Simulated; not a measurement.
The system is NiBi.

```
Bi Ni
1.0
     4.11794    0.00000    0.00000
    -2.05897    3.56624    0.00000
     0.00000    0.00000    5.24381
Bi Ni
2 2
Direct
  0.66667 0.33333 0.75000
  0.33333 0.66667 0.25000
  0.00000 0.00000 0.00000
  0.00000 0.00000 0.50000
```

The cell comes from a database or a generator and needn't be the stable form of this composition.

Base run:

```yaml
Program: an electronic-structure code
Functional: PBEsol
Potentials_or_basis: built-in PAW
Cutoff: 420 eV
Density_cutoff: 1680 eV
k_mesh: 8 × 8 × 5
Occupations: fermi-dirac, width 0.05 eV
Spin: collinear spin, ferromagnetic start
Starting_moments: "[0.0, 0.0, 1.0, 1.0] μB"
```

Its results: band gap on the k mesh none (metal or under the smearing width); pressure -2.1 GPa; net moment 0.00 μB per cell.

Problem. The run is repeated on the same cell with these changes: functional from PBEsol to LDA; occupations from fermi-dirac, width 0.05 eV to gaussian, width 0.05 eV. What comes out?

Solution. Band gap on the k mesh none (metal or under the smearing width); pressure -5.3 GPa; net moment 0.00 μB per cell.

Caveats: spin-orbit coupling is left out, which moves the levels of the heavy elements; the PAW data sets come from PBE, with cores solved anew for the run's functional, which leaves a small shift of forces and pressure.

Not every run made on this cell is shown here.

Wall times with 4 atoms in the input: LDA single point, 8.3 s on 2 threads of Arm Neoverse V1; PBEsol single point, 8.9 s on one thread of Intel Xeon at 2.3 GHz. Launch command of the longer: `dft run input.yaml --threads 1 --pin off --max-ram 3584MiB --backend cpu --events-out ev --progress --plain --runs-dir out`. This isn't a like-for-like benchmark. The hosts were shared, and the program was a development build.
